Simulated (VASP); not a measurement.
# NiSe (P6_3/mmc) in VASP: a series of runs

Runs on NiSe. Level: PBE+U. Tasks: single point.

Program: VASP 6.6.1. These are calculated values, not measurements. Logs are shortened: lines on timing, memory, paths and dates and some standing lists are left out, and cuts for length are marked.

## Step 1: Starting point

The structure is hexagonal, space group P6_3/mmc (No. 194). Conventional cell: a = 3.661 Å, b = 3.661 Å, c = 5.356 Å, α = 90.00°, β = 90.00°, γ = 120.00°. Around Ni (site symmetry -3m) lie 6 Se at 2.50 Å and 2 Ni at 2.68 Å. Se (site symmetry -6m2) is surrounded by 6 Ni at 2.50 Å.

## Step 2: Single point, PBE+U, collinear spin, typed start

The input, INCAR:

```
ALGO     = Normal         # electronic algorithm
EDIFF    = 1E-6           # SCF threshold, eV
ENCUT    = 520            # plane-wave cutoff, eV
GGA      = PE             # functional
ISIF     = 2              # what is computed and relaxed
ISMEAR   = -1             # smearing method
ISPIN    = 2              # spin polarisation
LASPH    = T              # aspherical terms in the spheres
LCHARG   = F              # write CHGCAR
LDAU     = T              # DFT+U
LDAUJ    = 0 0          
LDAUL    = 2 -1           # shell
LDAUPRINT= 1            
LDAUTYPE = 2            
LDAUU    = 5.8 0          # U, eV
LMAXMIX  = 4              # l up to which the mixer works
LORBIT   = 11             # projections on sites
LREAL    = F              # projectors in reciprocal space
LWAVE    = F              # write WAVECAR
MAGMOM   = 2 2 0 0        # initial moments
NBANDS   = 28             # bands
NELM     = 150            # most SCF steps
PREC     = Accurate       # precision mode
SIGMA    = 0.05           # smearing width, eV
```

The input, KPOINTS:

```
k-points
0
Gamma
  6 6 4
```

The input, POSCAR:

```
NiSe
1.0
    3.6613005100      0.0000000000      0.0000000000
   -1.8306502600      3.1707792600      0.0000000000
    0.0000000000      0.0000000000      5.3562000000
Ni Se
2 2
Direct
    0.0000000000      0.0000000000      0.0000000000
    0.0000000000      0.0000000000      0.5000000000
    0.3333333300      0.6666666700      0.2500000000
    0.6666666700      0.3333333300      0.7500000000
```

Potentials or basis: VASP PAW PBE potentials, release 64 (Ni, Se).

Command:

```sh
$ cat potpaw_PBE.64/Ni/POTCAR potpaw_PBE.64/Se/POTCAR > POTCAR
$ mpirun -np 1 vasp_std > vasp.out
```

OUTCAR:

```text
EDIFF = 1E-6
   ENCUT = 520
   GGA = PE
   ISIF = 2
   ISMEAR = -1
   ISPIN = 2
   LASPH = T
   LORBIT = 11
   LREAL = F
   NELM = 150
   PREC = Accurate

 ion  position               nearest neighbor table
   1  0.000  0.000  0.000-   3 2.50   4 2.50   4 2.50   3 2.50   4 2.50   3 2.50   2 2.68   2 2.68

   2  0.000  0.000  0.500-   3 2.50   4 2.50   4 2.50   3 2.50   4 2.50   3 2.50   1 2.68   1 2.68

   3  0.333  0.667  0.250-   1 2.50   2 2.50   1 2.50   2 2.50   1 2.50   2 2.50
   4  0.667  0.333  0.750-   1 2.50   2 2.50   1 2.50   2 2.50   1 2.50   2 2.50

  LATTYP: Found a hexagonal cell.
 ALAT       =     3.6613005100
 C/A-ratio  =     1.4629228017

  Lattice vectors:

 A1 = (   3.6613005100,   0.0000000000,   0.0000000000)
 A2 = (  -1.8306502600,   3.1707792600,   0.0000000000)
 A3 = (   0.0000000000,   0.0000000000,   5.3562000000)

Analysis of symmetry for initial positions (statically):
=====================================================================
 Subroutine PRICEL returns:
 Original cell was already a primitive cell.

 Routine SETGRP: Setting up the symmetry group for a
 hexagonal supercell.

 Subroutine GETGRP returns: Found 24 space group operations
 (whereof 12 operations were pure point group operations)
 out of a pool of 24 trial point group operations.

The static configuration has the point symmetry D_3d.
 The point group associated with its full space group is D_6h.

Analysis of symmetry for dynamics (positions and initial velocities):
=====================================================================
 Subroutine PRICEL returns:
 Original cell was already a primitive cell.

 Routine SETGRP: Setting up the symmetry group for a
 hexagonal supercell.

 Subroutine GETGRP returns: Found 24 space group operations
 (whereof 12 operations were pure point group operations)
 out of a pool of 24 trial point group operations.
[... 221 lines left out ...]
  o =  0.9360  v =  0.0000  0.0000  0.0000  0.0000  0.0000  0.0000 -0.0000 -1.0000 -0.0000  0.0000      0.0000  0.0000  0.0000  0.0000  0.0000  0.0000  0.0000  0.0000  0.0000  0.0000
  o =  0.9409  v =  0.7558 -0.1785  0.0000 -0.5864  0.2301  0.0000  0.0000  0.0000  0.0000  0.0000      0.0000  0.0000  0.0000  0.0000  0.0000  0.0000  0.0000  0.0000  0.0000  0.0000
  o =  0.9409  v = -0.2301 -0.5864  0.0000  0.1785  0.7558  0.0000  0.0000  0.0000  0.0000  0.0000      0.0000  0.0000  0.0000  0.0000  0.0000  0.0000  0.0000  0.0000  0.0000  0.0000
  o =  0.9409  v =  0.0000  0.0000  0.0000  0.0000  0.0000  0.7561 -0.1784  0.0000 -0.5861  0.2302      0.0000  0.0000  0.0000  0.0000  0.0000  0.0000  0.0000  0.0000  0.0000  0.0000
  o =  0.9409  v =  0.0000  0.0000  0.0000  0.0000  0.0000 -0.2302 -0.5861  0.0000  0.1784  0.7561      0.0000  0.0000  0.0000  0.0000  0.0000  0.0000  0.0000  0.0000  0.0000  0.0000

 number of electron      32.0000001 magnetization       0.0000983

 Free energy of the ion-electron system (eV)
  ---------------------------------------------------
  ext. energy  EPLUGINS =         0.00000000
  ---------------------------------------------------
  free energy    TOTEN  =       -12.21709173 eV

  energy without entropy =      -12.18973855  energy(sigma->0) =      -12.20341514

 E-fermi :   6.8205     XC(G=0): -11.3618

 val. band max:        6.7493204507   @ k =   0.3333   0.0000   0.5000
 cond. band min:       6.8415320341   @ k =   0.3333   0.1667   0.2500
 fundamental gap:      0.0922115834
 Fermi energy:         6.8204703452

 spin component 1

 k-point     1 :       0.0000    0.0000    0.0000
  band No.  band energies     occupation
      1      -8.4228      1.00000
      2      -6.2174      1.00000
      3      -0.1135      1.00000
      4       2.3591      1.00000
      5       2.3591      1.00000
      6       3.0418      1.00000
[... 640 lines left out ...]
     27      18.8320      0.00000
     28      18.8320      0.00000
 Fermi energy:         6.8204703452

 spin component 2

 k-point     1 :       0.0000    0.0000    0.0000
  band No.  band energies     occupation
      1      -8.4229      1.00000
      2      -6.2175      1.00000
      3      -0.1136      1.00000
      4       2.3591      1.00000
      5       2.3591      1.00000
      6       3.0418      1.00000
[... 640 lines left out ...]
     27      18.8320      0.00000
     28      18.8320      0.00000

------------------------ aborting loop because EDIFF is reached ----------------------------------------

  FORCE on cell =-STRESS in cart. coord.  units (eV):
  Direction    XX          YY          ZZ          XY          YZ          ZX
  --------------------------------------------------------------------------------------
  -------------------------------------------------------------------------------------
  Total       -1.6272462     -1.6272462     -2.0861578      0.0000000     -0.0000000      0.0000000
  in kB      -41.9281478    -41.9281480    -53.7526102      0.0000001     -0.0000000      0.0000000
  external PRESSURE =     -45.8696353 kB  Pullay stress =       0.0000000 kB

 VOLUME and BASIS-vectors are now :
 -----------------------------------------------------------------------------
  energy-cutoff  :      520.00
  volume of cell :       62.18
      direct lattice vectors                 reciprocal lattice vectors
     3.661300510  0.000000000  0.000000000     0.273126993  0.157689943  0.000000000
    -1.830650260  3.170779260  0.000000000     0.000000000  0.315379886  0.000000000
     0.000000000  0.000000000  5.356200000     0.000000000  0.000000000  0.186699526

 POSITION                                       TOTAL-FORCE (eV/Angst)
 -----------------------------------------------------------------------------------
      0.00000      0.00000      0.00000        -0.000000      0.000000     -0.000000
      0.00000      0.00000      2.67810        -0.000000      0.000000     -0.000000
     -0.00000      2.11385      1.33905        -0.000000      0.000000     -0.000000
      1.83065      1.05693      4.01715         0.000000     -0.000000      0.000000
 -----------------------------------------------------------------------------------
    total drift:                               -0.000000      0.000000      0.000000

  FREE ENERGIE OF THE ION-ELECTRON SYSTEM (eV)
  ---------------------------------------------------
  free  energy   TOTEN  =       -12.2170917272 eV

  energy  without entropy=      -12.1897385477  energy(sigma->0) =      -12.20341514

 total charge

# of ion       s       p       d       tot
------------------------------------------
    1        0.352   0.382   8.695   9.429
    2        0.352   0.382   8.695   9.429
    3        1.478   2.232   0.066   3.776
    4        1.478   2.232   0.066   3.776
--------------------------------------------------
tot          3.658   5.230  17.523  26.411

 magnetization (x)

# of ion       s       p       d       tot
------------------------------------------
    1        0.000   0.000   0.000   0.000
    2        0.000   0.000   0.000   0.000
    3        0.000   0.000   0.000   0.000
    4        0.000   0.000   0.000   0.000
--------------------------------------------------
tot          0.000   0.000   0.000   0.000
```

OSZICAR:

```text
N       E                     dE             d eps       ncg     rms          rms(c)
DAV:   1     0.225023856384E+03    0.22502E+03   -0.14140E+04  2360   0.130E+03
DAV:   2     0.974611876804E+01   -0.21528E+03   -0.19884E+03  2368   0.285E+02
DAV:   3    -0.111098717295E+02   -0.20856E+02   -0.20064E+02  2760   0.989E+01
DAV:   4    -0.115723363052E+02   -0.46246E+00   -0.46100E+00  2704   0.141E+01
[... 20 lines left out ...]
DAV:  25    -0.122171511424E+02   -0.47230E-04   -0.47705E-05  3192   0.149E-01    0.808E-02
DAV:  26    -0.122171237941E+02    0.27348E-04   -0.18118E-05  3340   0.904E-02    0.651E-02
DAV:  27    -0.122170881258E+02    0.35668E-04   -0.52748E-05  3252   0.174E-01    0.112E-02
DAV:  28    -0.122170911660E+02   -0.30402E-05   -0.21336E-05  2448   0.348E-02    0.102E-02
DAV:  29    -0.122170917272E+02   -0.56119E-06   -0.36247E-07  1296   0.158E-02
   1 F= -.12217092E+02 E0= -.12203415E+02  d E =-.273532E-01  mag=     0.0003
```

It took 63 s on 1 thread of Intel Xeon 6975P-C (Granite Rapids), shared host; peak memory 0.23 GiB.

Results:

```
Free energy                                           : -12.2171 eV
Pressure                                              : -4.6 GPa
Band gap on the k mesh                                : none (metal or under the smearing width)
Net moment                                            : 0.00 μB per cell
Valence electrons inside the program's atomic spheres : Ni 9.43; Se 3.78
```

Stress tensor (GPa, compression positive):
```
-4.19  0.00  0.00
 0.00 -4.19  0.00
 0.00  0.00 -5.38
```

Eigenvalues of the final occupation matrices:
```tsv
site	spin	trace	eigenvalues
site 1 d	1	4.36	0.77 0.77 0.94 0.94 0.94
site 1 d	2	4.36	0.77 0.77 0.94 0.94 0.94
site 2 d	1	4.36	0.77 0.77 0.94 0.94 0.94
site 2 d	2	4.36	0.77 0.77 0.94 0.94 0.94
```

Caveat: the starting moments collapsed, and a magnetic state may lie lower. The state reached can hang on the start; a lower one may exist.

## Step 3: Single point, PBE+U, collinear spin, typed start

The input, INCAR:

```
SYSTEM = NiSe
PREC = Accurate
ENCUT = 520
EDIFF = 1E-7
ISMEAR = -1
SIGMA = 0.05
LREAL = .FALSE.
LASPH = .TRUE.
NELM = 150
ALGO = Normal
ISIF = 2
LWAVE = .FALSE.
LCHARG = .TRUE.
ISPIN = 2
MAGMOM = 2.555 2.555 0 0
LORBIT = 11
NUPDOWN = 5.11
LMAXMIX = 4
LDAU = .TRUE.
LDAUTYPE = 2
LDAUL = 2 -1
LDAUU = 5.8 0
LDAUJ = 0 0
LDAUPRINT = 1
GGA = PE
LELF = .TRUE.
LVHAR = .TRUE.
NBANDS = 28
```

The input, KPOINTS:

```
Automatic mesh
0
G
  6 6 4
  0 0 0
```

POSCAR is that of step 2.

Potentials or basis: VASP PAW PBE potentials, release 64 (Ni, Se).

Command:

```sh
$ cat potpaw_PBE.64/Ni/POTCAR potpaw_PBE.64/Se/POTCAR > POTCAR
$ mpirun -np 1 vasp_std > vasp.out
```

OUTCAR:

```text
SYSTEM = NiSe
   PREC = Accurate
   ENCUT = 520
   EDIFF = 1E-7
   ISMEAR = -1
   LREAL = .FALSE.
   LASPH = .TRUE.
   NELM = 150
   ISIF = 2
   ISPIN = 2
   LORBIT = 11
   NUPDOWN = 5.11
   GGA = PE

 ion  position               nearest neighbor table
   1  0.000  0.000  0.000-   3 2.50   4 2.50   4 2.50   3 2.50   4 2.50   3 2.50   2 2.68   2 2.68

   2  0.000  0.000  0.500-   3 2.50   4 2.50   4 2.50   3 2.50   4 2.50   3 2.50   1 2.68   1 2.68

   3  0.333  0.667  0.250-   1 2.50   2 2.50   1 2.50   2 2.50   1 2.50   2 2.50
   4  0.667  0.333  0.750-   1 2.50   2 2.50   1 2.50   2 2.50   1 2.50   2 2.50

  LATTYP: Found a hexagonal cell.
 ALAT       =     3.6613005100
 C/A-ratio  =     1.4629228017

  Lattice vectors:

 A1 = (   3.6613005100,   0.0000000000,   0.0000000000)
 A2 = (  -1.8306502600,   3.1707792600,   0.0000000000)
 A3 = (   0.0000000000,   0.0000000000,   5.3562000000)

Analysis of symmetry for initial positions (statically):
=====================================================================
 Subroutine PRICEL returns:
 Original cell was already a primitive cell.

 Routine SETGRP: Setting up the symmetry group for a
 hexagonal supercell.

 Subroutine GETGRP returns: Found 24 space group operations
 (whereof 12 operations were pure point group operations)
 out of a pool of 24 trial point group operations.

The static configuration has the point symmetry D_3d.
 The point group associated with its full space group is D_6h.

Analysis of symmetry for dynamics (positions and initial velocities):
=====================================================================
 Subroutine PRICEL returns:
 Original cell was already a primitive cell.

 Routine SETGRP: Setting up the symmetry group for a
 hexagonal supercell.

 Subroutine GETGRP returns: Found 24 space group operations
 (whereof 12 operations were pure point group operations)
 out of a pool of 24 trial point group operations.

The dynamic configuration has the point symmetry D_3d.
 The point group associated with its full space group is D_6h.

Analysis of structural, dynamic, and magnetic symmetry:
[... 235 lines left out ...]
 fundamental gap:     -5.1063025755
 Fermi energy:        10.7385090179

 spin component 1

 k-point     1 :       0.0000    0.0000    0.0000
  band No.  band energies     occupation
      1      -8.2641      1.00000
      2      -5.9091      1.00000
      3      -0.9784      1.00000
      4      -0.9784      1.00000
      5      -0.6568      1.00000
      6      -0.0161      1.00000
[... 640 lines left out ...]
     27      18.3707      0.00000
     28      18.3707      0.00000
 Fermi energy:         5.6151875239

 spin component 2

 k-point     1 :       0.0000    0.0000    0.0000
  band No.  band energies     occupation
      1      -7.6936      1.00000
      2      -5.3498      1.00000
      3       0.0949      1.00000
      4       1.3064      1.00000
      5       1.8274      1.00000
      6       1.8274      1.00000
[... 640 lines left out ...]
     27      18.9761      0.00000
     28      18.9761      0.00000

------------------------ aborting loop because EDIFF is reached ----------------------------------------

  FORCE on cell =-STRESS in cart. coord.  units (eV):
  Direction    XX          YY          ZZ          XY          YZ          ZX
  --------------------------------------------------------------------------------------
  -------------------------------------------------------------------------------------
  Total        6.8107622      6.8107622      8.4713021     -0.0000000      0.0000000      0.0000000
  in kB      175.4882842    175.4882851    218.2742891     -0.0000003      0.0000000      0.0000000
  external PRESSURE =     189.7502861 kB  Pullay stress =       0.0000000 kB

 VOLUME and BASIS-vectors are now :
 -----------------------------------------------------------------------------
  energy-cutoff  :      520.00
  volume of cell :       62.18
      direct lattice vectors                 reciprocal lattice vectors
     3.661300510  0.000000000  0.000000000     0.273126993  0.157689943  0.000000000
    -1.830650260  3.170779260  0.000000000     0.000000000  0.315379886  0.000000000
     0.000000000  0.000000000  5.356200000     0.000000000  0.000000000  0.186699526

 POSITION                                       TOTAL-FORCE (eV/Angst)
 -----------------------------------------------------------------------------------
      0.00000      0.00000      0.00000        -0.000000     -0.000000     -0.000000
      0.00000      0.00000      2.67810        -0.000000     -0.000000     -0.000000
     -0.00000      2.11385      1.33905         0.000000      0.000000      0.000000
      1.83065      1.05693      4.01715         0.000000     -0.000000      0.000000
 -----------------------------------------------------------------------------------
    total drift:                               -0.000000      0.000000      0.000000

  FREE ENERGIE OF THE ION-ELECTRON SYSTEM (eV)
  ---------------------------------------------------
  free  energy   TOTEN  =       -10.3839081994 eV

  energy  without entropy=      -10.3630905901  energy(sigma->0) =      -10.37349939

 total charge

# of ion       s       p       d       tot
------------------------------------------
    1        0.469   0.441   8.213   9.124
    2        0.469   0.441   8.213   9.124
    3        1.457   2.389   0.070   3.916
    4        1.457   2.389   0.070   3.916
--------------------------------------------------
tot          3.852   5.660  16.568  26.080

 magnetization (x)

# of ion       s       p       d       tot
------------------------------------------
    1        0.100   0.057   1.652   1.809
    2        0.100   0.057   1.652   1.809
    3        0.047   0.372   0.034   0.453
    4        0.047   0.372   0.034   0.453
--------------------------------------------------
tot          0.292   0.858   3.373   4.523
```

OSZICAR:

```text
N       E                     dE             d eps       ncg     rms          rms(c)
DAV:   1     0.229775606083E+03    0.22978E+03   -0.13906E+04  2360   0.128E+03
DAV:   2     0.124179002636E+02   -0.21736E+03   -0.20473E+03  2372   0.287E+02
[... 12 lines left out ...]
DAV:  15    -0.103838757824E+02   -0.43600E-04   -0.16531E-04  2848   0.113E-01    0.292E-02
DAV:  16    -0.103838998213E+02   -0.24039E-04   -0.45331E-05  3112   0.102E-01    0.126E-02
DAV:  17    -0.103839065790E+02   -0.67577E-05   -0.14041E-05  3224   0.440E-02    0.835E-03
DAV:  18    -0.103839079429E+02   -0.13639E-05   -0.40129E-06  3120   0.220E-02    0.404E-03
DAV:  19    -0.103839082644E+02   -0.32148E-06   -0.12999E-06  2888   0.130E-02    0.194E-03
DAV:  20    -0.103839081994E+02    0.65004E-07   -0.36692E-07  1936   0.754E-03
   1 F= -.10383908E+02 E0= -.10373499E+02  d E =-.208176E-01  mag=     5.1100
```

stdout:

```text
POSCAR found type information on POSCAR NiSe
 POSCAR found :  2 types and       4 ions
 scaLAPACK will be used
 LDA part: xc-table for (Slater+PW92), standard interpolation
 POSCAR, INCAR and KPOINTS ok, starting setup
 FFT: planning ... GRIDC
 FFT: planning ... GRID_SOFT
 FFT: planning ... GRID
 WAVECAR not read
 entering main loop
```

Wall time 43 s (1 thread of Intel Xeon 6975P-C (Granite Rapids), shared host); peak memory 0.22 GiB.

Results:

* Free energy: -10.3839 eV
* Pressure: 19.0 GPa
* Net moment: 5.11 μB per cell
* Site moments: Ni +1.81; Se +0.45 μB
* Valence electrons inside the program's atomic spheres: Ni 9.12; Se 3.92

Eigenvalues of the final occupation matrices:
```csv
site,spin,trace,eigenvalues
site 1 d,1,4.95,0.97 0.97 0.98 1.01 1.01
site 1 d,2,3.29,0.21 0.21 0.95 0.96 0.96
site 2 d,1,4.95,0.97 0.97 0.98 1.01 1.01
site 2 d,2,3.29,0.21 0.21 0.95 0.96 0.96
```

Caveat: the total moment is fixed, so each spin has its own Fermi level.
